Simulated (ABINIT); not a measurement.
# BaO (Fm-3m) in ABINIT: convergence with pawecutdg

Aim: find how far pawecutdg must go before the results for BaO settle, at r2SCAN. This setting moves, with any that are tied to it; all else stays.

Program: ABINIT 10.8.3 (patched build). These are calculated values, not measurements. Logs are shortened: lines on timing, memory, paths and dates and some standing lists are left out, and cuts for length are marked. The log counts tension as positive stress, the text compression.

## (1) The crystal as given

It takes space group Fm-3m (No. 225, cubic). Conventional cell: a = 5.500 Å, b = 5.500 Å, c = 5.500 Å, α = 90.00°, β = 90.00°, γ = 90.00°. Ba (site symmetry m-3m) has 6 O at 2.75 Å as nearest neighbours. O (site symmetry m-3m) has 6 Ba at 2.75 Å as nearest neighbours.

## (2) With pawecutdg 28 Ha

Input file run.abi:

```
pp_dirpath "./"
pseudos "Ba.GGA_PBE-JTH.xml, O.GGA_PBE-JTH.xml"

acell 3*1.0 Angstrom
rprim
     0.0000000000     2.7500000000     2.7500000000
     2.7500000000     0.0000000000     2.7500000000
     2.7500000000     2.7500000000     0.0000000000
ntypat 2
znucl 56 8
natom 2
typat 1 2
xred
     0.0000000000     0.0000000000     0.0000000000
     0.5000000000     0.5000000000     0.5000000000

ecut 28.0
pawecutdg 28.0

kptopt 1
ngkpt 8 8 8
nshiftk 1
shiftk 0.0 0.0 0.0

ixc -497498
usekden 1
pawxcdev 0

nband 12
occopt 7
tsmear 0.05 eV

nstep 100
tolvrs 1.0e-7

iomode 3
prtwf 0
prtden 0
prteig 0
prtebands 0
enunit 1
```

Potentials or basis: JTH PAW PBE v2.0.

Run with:

```
$ abinit run.abi > log 2>&1
```

It took 82 s on 1 thread of Arm Neoverse V1, shared host; peak memory 0.13 GiB.

The run converged. Its results:

```
Free energy                                           : -445.5054 eV
Pressure                                              : 3.3 GPa
Band gap on the k mesh                                : 2.24 eV, direct
Valence electrons inside the program's atomic spheres : Ba 6.51; O 4.52
```

## (3) With pawecutdg 33.6

run.abi, as its differences from that of step 2:

```diff
@@ -17,3 +17,3 @@
 ecut 28.0
-pawecutdg 28.0
+pawecutdg 33.6
```

Potentials or basis: JTH PAW PBE v2.0.

Run with:

```
$ abinit run.abi > log 2>&1
```

Run time: 83 s. Hardware: 1 thread of Arm Neoverse V1, shared host; peak memory 0.13 GiB.

Results (log left out):

```yaml
Free_energy: -445.5042 eV
Pressure: 3.2 GPa
Band_gap_on_the_k_mesh: 2.24 eV, direct
Valence_electrons_inside_the_program's_atomic_spheres: Ba 6.53; O 4.53
```

## (4) With pawecutdg 42

run.abi, as its differences from that of step 3:

```diff
@@ -17,3 +17,3 @@
 ecut 28.0
-pawecutdg 33.6
+pawecutdg 42.0
```

Run with:

```
$ abinit run.abi > log 2>&1
```

Wall time 83 s (1 thread of Arm Neoverse V1, shared host); peak memory 0.15 GiB.

Results (log left out):

```
Free energy                                           : -445.5030 eV
Pressure                                              : 3.2 GPa
Band gap on the k mesh                                : 2.24 eV, direct
Valence electrons inside the program's atomic spheres : Ba 6.51; O 4.52
```

## (5) With pawecutdg 50.4

run.abi, as its differences from that of step 4:

```diff
@@ -17,3 +17,3 @@
 ecut 28.0
-pawecutdg 42.0
+pawecutdg 50.4
```

Run with:

```
$ abinit run.abi > log 2>&1
```

Wall time 84 s (1 thread of Arm Neoverse V1, shared host); peak memory 0.16 GiB.

It converged, with:

| Item | Value |
| --- | --- |
| Free energy | -445.5027 eV |
| Pressure | 3.2 GPa |
| Band gap on the k mesh | 2.24 eV, direct |
| Valence electrons inside the program's atomic spheres | Ba 6.52; O 4.53 |

## (6) With pawecutdg 61.6

run.abi, as its differences from that of step 5:

```diff
@@ -17,3 +17,3 @@
 ecut 28.0
-pawecutdg 50.4
+pawecutdg 61.6
```

Potentials or basis: JTH PAW PBE v2.0.

Run with:

```
$ abinit run.abi > log 2>&1
```

Run time: 85 s. Hardware: 1 thread of Arm Neoverse V1, shared host; peak memory 0.18 GiB.

The run converged. Its results:

```
Free energy                                           : -445.5026 eV
Pressure                                              : 3.2 GPa
Band gap on the k mesh                                : 2.24 eV, direct
Valence electrons inside the program's atomic spheres : Ba 6.52; O 4.52
```

## (7) With pawecutdg 75.6

run.abi, as its differences from that of step 6:

```diff
@@ -17,3 +17,3 @@
 ecut 28.0
-pawecutdg 61.6
+pawecutdg 75.6
```

Run with:

```
$ abinit run.abi > log 2>&1
```

Run time: 86 s. Hardware: 1 thread of Arm Neoverse V1, shared host; peak memory 0.21 GiB.

The run converged. Its results:

```yaml
Free_energy: -445.5028 eV
Pressure: 3.2 GPa
Band_gap_on_the_k_mesh: 2.24 eV, direct
Valence_electrons_inside_the_program's_atomic_spheres: Ba 6.54; O 4.52
```

## (8) With pawecutdg 92.4

run.abi, as its differences from that of step 7:

```diff
@@ -17,3 +17,3 @@
 ecut 28.0
-pawecutdg 75.6
+pawecutdg 92.4
```

Potentials or basis: JTH PAW PBE v2.0.

Run with:

```
$ abinit run.abi > log 2>&1
```

run.abo:

```text
.Version 10.8.3 of ABINIT
 Symmetries : space group Fm -3 m (#225); Bravais cF (face-center cubic)
================================================================================
 Values of the parameters that define the memory need of the present run
     intxc =       0    ionmov =       0      iscf =      17    lmnmax =      18
     lnmax =       6     mgfft =      36  mpssoang =       3    mqgrid =    3001
     natom =       2  nloc_mem =       2    nspden =       1   nspinor =       1
    nsppol =       1      nsym =      48    n1xccc =       1    ntypat =       2
    occopt =       7   xclevel =       2
       mpw =        2003          nfft =       46656          nkpt =          29
 PAW method is used; the additional fine FFT grid is defined by:
   mgfftf=        64    nfftf =    262144
================================================================================
================================================================================

--------------------------------------------------------------------------------
------------- Echo of variables that govern the present computation ------------
--------------------------------------------------------------------------------
 -outvars: echo values of preprocessed input variables --------
            acell      1.8897261259E+00  1.8897261259E+00  1.8897261259E+00 Bohr
              amu      1.37327000E+02  1.59994000E+01
             ecut      2.80000000E+01 Hartree
           enunit           1
              ixc     -497498
         kptrlatt        8    0    0      0    8    0      0    0    8
          kptrlen      5.87944790E+01
            natom           2
            nband          12
            ngfft          36      36      36
          ngfftdg          64      64      64
             nkpt          29
            nstep         100
             nsym          48
           ntypat           2
           occopt           7
        pawecutdg      9.24000000E+01 Hartree
         pawxcdev           0
           prtden           0
        prtebands           0
           prteig           0
          prtkden           1
            prtwf           0
            rprim      0.0000000000E+00  2.7500000000E+00  2.7500000000E+00
                       2.7500000000E+00  0.0000000000E+00  2.7500000000E+00
                       2.7500000000E+00  2.7500000000E+00  0.0000000000E+00
          spgroup         225
           tolvrs      1.00000000E-07
           tsmear      1.83746611E-03 Hartree
            typat      1  2
          usekden           1
           useylm           1
           xangst      0.0000000000E+00  0.0000000000E+00  0.0000000000E+00
                       2.7500000000E+00  2.7500000000E+00  2.7500000000E+00
            xcart      0.0000000000E+00  0.0000000000E+00  0.0000000000E+00
                       5.1967468462E+00  5.1967468462E+00  5.1967468462E+00
             xred      0.0000000000E+00  0.0000000000E+00  0.0000000000E+00
                       5.0000000000E-01  5.0000000000E-01  5.0000000000E-01
            znucl       56.00000    8.00000

================================================================================

[... 122 lines left out ...]

 ----iterations are completed or convergence reached----

 Mean square residual over all n,k,spin=   70.099E-09; max=  12.683E-06
 reduced coordinates (array xred) for    2 atoms
       0.000000000000      0.000000000000      0.000000000000
       0.500000000000      0.500000000000      0.500000000000
 rms dE/dt=  0.0000E+00; max dE/dt=  0.0000E+00; dE/dt below (all hartree)
    1       0.000000000000      0.000000000000      0.000000000000
    2       0.000000000000      0.000000000000      0.000000000000

 cartesian coordinates (angstrom) at end:
    1      0.00000000000000     0.00000000000000     0.00000000000000
    2      2.75000000000000     2.75000000000000     2.75000000000000

 cartesian forces (hartree/bohr) at end:
    1     -0.00000000000000    -0.00000000000000    -0.00000000000000
    2     -0.00000000000000    -0.00000000000000    -0.00000000000000
 frms,max,avg= 0.0000000E+00 0.0000000E+00   0.000E+00  0.000E+00  0.000E+00 h/b

 cartesian forces (eV/Angstrom) at end:
    1     -0.00000000000000    -0.00000000000000    -0.00000000000000
    2     -0.00000000000000    -0.00000000000000    -0.00000000000000
 frms,max,avg= 0.0000000E+00 0.0000000E+00   0.000E+00  0.000E+00  0.000E+00 e/A
 length scales=  1.889726125908  1.889726125908  1.889726125908 bohr
              =  1.000000000000  1.000000000000  1.000000000000 angstroms
 Fermi (or HOMO) energy (eV) =   3.63662   Average Vxc (eV)= -10.70226
 Eigenvalues (   eV  ) for nkpt=  29  k points:
 kpt#   1, nband= 12, wtk=  0.00195, kpt=  0.0000  0.0000  0.0000 (reduced coord)
 -24.30184  -13.67546   -8.35310   -8.35310   -8.35310    1.92338    1.92338    1.92338
   6.61246    7.47282    7.47282    7.47282
 prteigrs : prtvol=0 or 1, do not print more k-points.

--- !EnergyTerms
iteration_state     : {dtset: 1, }
comment             : Components of total free energy in Hartree
kinetic             :  1.67206981475751E+01
hartree             :  7.24580353842163E+00
xc                  : -1.25623589628424E+01
Ewald energy        : -3.62875665574323E+01
psp_core            :  3.77804017675203E+00
local_psp           : -2.28338491139059E+01
PAW spherical_terms :  2.75673072918942E+01
internal            : -1.63719254795375E+01
'-kT*entropy'       : -2.96756330481291E-18
total_energy        : -1.63719254795375E+01
total_energy_eV     : -4.45502787814112E+02
...

--- !EnergyTermsDC
iteration_state     : {dtset: 1, }
comment             : '"Double-counting" decomposition of free energy'
band_energy         : -4.44090445612063E+00
Ewald energy        : -3.62875665574323E+01
psp_core            :  3.77804017675203E+00
xc_dc               : -6.83556373706505E+00
PAW spherical_terms :  2.74140660972480E+01
internal            : -1.63719284766179E+01
'-kT*entropy'       : -2.96756330481291E-18
total_energy_dc     : -1.63719284766179E+01
total_energy_dc_eV  : -4.45502869368826E+02
...

--- !EnergyTermsWithPAWCore
iteration_state     : {dtset: 1, }
comment             : 'Components of total free energy, including PAW core contributions'
Total energy        : -8.21160729494504E+03
Total energy DC     : -8.21160729794212E+03
Total energy (eV)   : -2.23449217803065E+05
Total energy DC (eV): -2.23449217884619E+05
...

 Cartesian components of stress tensor (hartree/bohr^3)
  sigma(1 1)= -1.08182115E-04  sigma(3 2)=  0.00000000E+00
  sigma(2 2)= -1.08182115E-04  sigma(3 1)=  0.00000000E+00
  sigma(3 3)= -1.08182115E-04  sigma(2 1)=  0.00000000E+00

-Cartesian components of stress tensor (GPa)         [Pressure=  3.1828E+00 GPa]
- sigma(1 1)= -3.18282770E+00  sigma(3 2)=  0.00000000E+00
- sigma(2 2)= -3.18282770E+00  sigma(3 1)=  0.00000000E+00
- sigma(3 3)= -3.18282770E+00  sigma(2 1)=  0.00000000E+00

== END DATASET(S) ==============================================================
================================================================================

 -outvars: echo values of variables after computation  --------
            acell      1.8897261259E+00  1.8897261259E+00  1.8897261259E+00 Bohr
           etotal     -1.6371928477E+01
            fcart     -0.0000000000E+00 -0.0000000000E+00 -0.0000000000E+00
                      -0.0000000000E+00 -0.0000000000E+00 -0.0000000000E+00
            rprim      0.0000000000E+00  2.7500000000E+00  2.7500000000E+00
                       2.7500000000E+00  0.0000000000E+00  2.7500000000E+00
                       2.7500000000E+00  2.7500000000E+00  0.0000000000E+00
           strten     -1.0818211470E-04 -1.0818211470E-04 -1.0818211470E-04
                       0.0000000000E+00  0.0000000000E+00  0.0000000000E+00
           xangst      0.0000000000E+00  0.0000000000E+00  0.0000000000E+00
                       2.7500000000E+00  2.7500000000E+00  2.7500000000E+00
             xred      0.0000000000E+00  0.0000000000E+00  0.0000000000E+00
                       5.0000000000E-01  5.0000000000E-01  5.0000000000E-01
 Calculation completed.
```

Run time: 87 s. Hardware: 1 thread of Arm Neoverse V1, shared host; peak memory 0.24 GiB.

Results:

* Free energy: -445.5029 eV
* Pressure: 3.2 GPa
* Band gap on the k mesh: 2.24 eV, direct
* Valence electrons inside the program's atomic spheres: Ba 6.53; O 4.50

## (9) The series at a glance

```csv
pawecutdg,"energy less the tightest run, at zero smearing (meV/atom)",pressure (GPa),SCF cycles,CPU time (s),peak memory (GiB)
28 Ha,-1.26,3.29,11,82,0.13
33.6,-0.68,3.24,11,83,0.13
42,-0.08,3.18,11,83,0.15
50.4,0.09,3.19,11,84,0.16
61.6,0.11,3.18,11,85,0.18
75.6,0.03,3.18,11,86,0.21
92.4,0.00,3.18,11,87,0.24
```

Against the tightest run, the energy stays within 1 meV/atom from 33.6 on; the pressure stays within 0.1 GPa from 33.6 on. The tightest run that finished is the yardstick and may itself not be fully converged.

Caveats: this set's barium file shifts pressures by 1.5 GPa and gaps by 0.1 eV against other sets; totals of a meta-GGA on PAW files have another zero than those of a GGA; the PAW data sets were made with another functional, which shifts forces and pressure a little; spin-orbit coupling is left out, which moves the levels of the heavy elements.
